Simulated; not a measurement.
# RbIO3 (R3m), stationary points along a deformation path

Theory: DFT PBEsol, scalar-relativistic, plane waves, PAW. Cutoff 420 eV, Γ-centred 6×6×6 k-points, Gaussian smearing of 0.05 eV. No spin polarisation. Energies are free energies at this smearing, counted from the undisturbed cell; pressure is positive in compression.

Reference structure (as given, not relaxed at this level; it stands at 0.9 GPa, and it needn't be the usual structure):

```
CELL_PARAMETERS angstrom
3.18773 1.84044 2.62211
-3.18773 1.84044 2.62211
0.00000 -3.68087 2.62211
ATOMIC_POSITIONS crystal
Rb 0.51564 0.51564 0.51564
I 0.00105 0.00105 0.00105
O 0.03653 0.60194 0.03653
O 0.03653 0.03653 0.60194
O 0.60194 0.03653 0.03653
```

At fixed volume and fractional coordinates, lengths along (0.000, 0.000, 1.000) are scaled against those across it; ρ is that ratio over its starting value. V = 18.460 Å³/atom. Δσ is the stress along the axis less the mean stress across it (compression positive).

```csv
ρ,ΔE (meV/atom),Δσ (GPa),space group
0.800,114.6,14.95,R3m
0.850,56.4,10.13,R3m
0.920,12.1,4.56,R3m
0.960,1.7,1.81,R3m
1.000,0.0,-0.71,R3m
1.050,8.2,-3.62,R3m
1.100,25.9,-6.32,R3m
1.200,84.8,-11.29,R3m
```

Q: How does the stress give the slope of the energy, and where is the energy stationary?

A: Along the path d ln(length) is 2/3 d ln ρ on the axis and −1/3 d ln ρ across it, so dE/d ln ρ = −(2/3) V Δσ: the energy falls with ρ where Δσ is positive. Δσ vanishes or changes sign between ρ = 0.960 and 1.000, a minimum (near 0.99 by linear interpolation). Pairs of stationary points between two samples would go unseen, and could change a minimum read from distant neighbours into a maximum.

Q: Integrate that slope from ρ = 1 to 0.850 by the trapezoid rule.

A: With V/N in Å³ and 1 eV/Å³ = 160.2 GPa the slopes at ρ = 1.000, 0.960, 0.920, 0.850 are 55, -139, -350, -778 meV/atom per unit of ln ρ. The steps add 1.7 + 10.4 + 44.7 = 56.8 meV/atom, against 56.4 from the energies; the trapezoid rule misses the curvature of the slope within each step.

Forces appear on the atoms along this scan, and letting them relax would lower the energy and soften the response.

Run times: 8 of the runs behind this (PBEsol single point; inputs of 5 atoms) needed 2.7 to 4 s of wall time each (median 2.9 s), on one thread (processor not recorded). Launch command: `dft run input.yaml --threads 1 --pin off --max-ram 1228MiB --backend cpu --events-out ev --progress --plain --runs-dir out`. The program was a development build.
